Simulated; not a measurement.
A vibration from a frozen displacement in ZrHg

The calculation used an electronic-structure code, DFT PBEsol, scalar-relativistic, plane waves, PAW. The runs took a 420 eV cutoff, a Γ-centred 16×16×12 mesh and Gaussian smearing (0.15 eV). Spin–orbit coupling is left out, which matters for the heavy elements here. No spin polarisation. Energies are free energies at this smearing, counted from the undisturbed cell; pressure is positive in compression.

The starting cell (as given, not relaxed at this level; it stands at -0.7 GPa, and it needn't be the usual structure):

```
Zr Hg
1.0
     3.14700    0.00000    0.00000
     0.00000    3.14700    0.00000
     0.00000    0.00000    4.17000
Zr Hg
1 1
Direct
  0.50000 0.50000 0.50000
  0.00000 0.00000 0.00000
```

Every Hg atom is moved by x along the Cartesian unit vector (0.707, 0.707, 0.000); the cell and all other atoms stay fixed. The cell's volume is 41.30 Å³; the moved atoms weigh 200.592 u together and the others 91.224 u. Some rows repeat others by symmetry and weren't run.

```
  x (Å)  ΔE (meV/cell) total force on the moved atoms along the move (eV/Å) pressure (GPa)
-0.1000          15.10                                                0.3036         -0.4093
-0.0875          11.55                                                0.2650         -0.4681
-0.0750           8.48                                                0.2267         -0.5191
-0.0625           5.88                                                0.1885         -0.5622
-0.0500           3.76                                                0.1506         -0.5975
-0.0375           2.11                                                0.1129         -0.6250
-0.0250           0.94                                                0.0752         -0.6446
-0.0125           0.23                                                0.0376         -0.6563
 0.0000           0.00                                                0.0000         -0.6602
 0.0125           0.23                                               -0.0376         -0.6563
 0.0250           0.94                                               -0.0752         -0.6446
 0.0375           2.11                                               -0.1129         -0.6250
 0.0500           3.76                                               -0.1506         -0.5975
 0.0625           5.88                                               -0.1885         -0.5622
 0.0750           8.48                                               -0.2267         -0.5191
 0.0875          11.55                                               -0.2650         -0.4681
 0.1000          15.10                                               -0.3036         -0.4093
```

**Question.** What frequency belongs to this motion?

**Answer.** The force constant is k = −dF/dx = 3.009 eV/Å², from the parabola through x = -0.0125, 0 and 0.0125. In every cell the moved atoms swing against the rest, so the mass is μ = m₁m₂/(m₁ + m₂) = 62.707 u, and ν̃ = 521.5 cm⁻¹ × √(|k|/μ) = 114 cm⁻¹. To first order in x, and within 1 %, the force on every atom lies along the move and, within each of the two groups, in proportion to the atom's mass, so this is itself a mode at the zone centre of this cell.

**Question.** How far does the harmonic law reach?

**Answer.** At x = -0.100 Å, kx²/2 = 15.05 meV against the computed 15.10 meV (+0.4 %): the well is still close to harmonic there.

In a metal these slopes depend on the k mesh and the smearing.

Cost: 9 of the runs behind this (PBEsol single point; inputs of 2 atoms) needed 11 to 50 s of wall time each (median 34 s), on one thread of Arm Neoverse V1. Launch command: `dft run input.yaml --threads 1 --pin off --max-ram 2560MiB --backend cpu --events-out ev --progress --plain --runs-dir out`. The hosts were shared, so the times are rough. The program was a development build.
